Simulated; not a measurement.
The system is EuN.

```
CELL_PARAMETERS angstrom
0.00000 2.50700 2.50700
2.50700 0.00000 2.50700
2.50700 2.50700 0.00000
ATOMIC_POSITIONS crystal
Eu 0.00000 0.00000 0.00000
N 0.50000 0.50000 0.50000
```

Alike in all runs: program unnamed; functional PBE; potentials or basis built-in PAW; cutoff 420 eV (not typed: the program's choice for these potentials); k mesh 9 × 9 × 9; occupations fermi-dirac, width 0.05 eV.

Starts and where they ended:

| start | free energy over the lowest (meV/atom) | net moment (μB) | site or absolute moments (μB) | gap |
| --- | --- | --- | --- | --- |
| no spin polarisation | 3037.8 | - | - | none (metal or under the smearing width) |
| collinear spin, ferromagnetic start of up to 7 μB | 0.0 | 6.00 | Eu +6.15; N -0.39 | none (metal or under the smearing width) |
| collinear spin, random start of up to 7.54 μB | 0.0 | 6.00 | Eu +6.15; N -0.39 | none (metal or under the smearing width) |

Allowing spin polarisation gains 3038 meV/atom. A still lower state may exist.

Caveats: without U or exact exchange the f levels are misplaced, which can close gaps and shift moments and volumes; spin-orbit coupling is left out, which moves the levels of the heavy elements (some runs); a cell with one magnetic atom can't hold antiferromagnetic order, which such compounds often take (some runs).

Cost: 3 timed runs behind this (PBE single point; inputs of 2 atoms) took 0.97 to 4.1 s of wall time each, on 2 threads of Arm Neoverse V1. Launch command: `dft run input.yaml --threads 2 --pin off --max-ram 5632MiB --backend cpu --events-out ev --progress --plain --runs-dir out`. The hosts were shared, and the program was a development build.
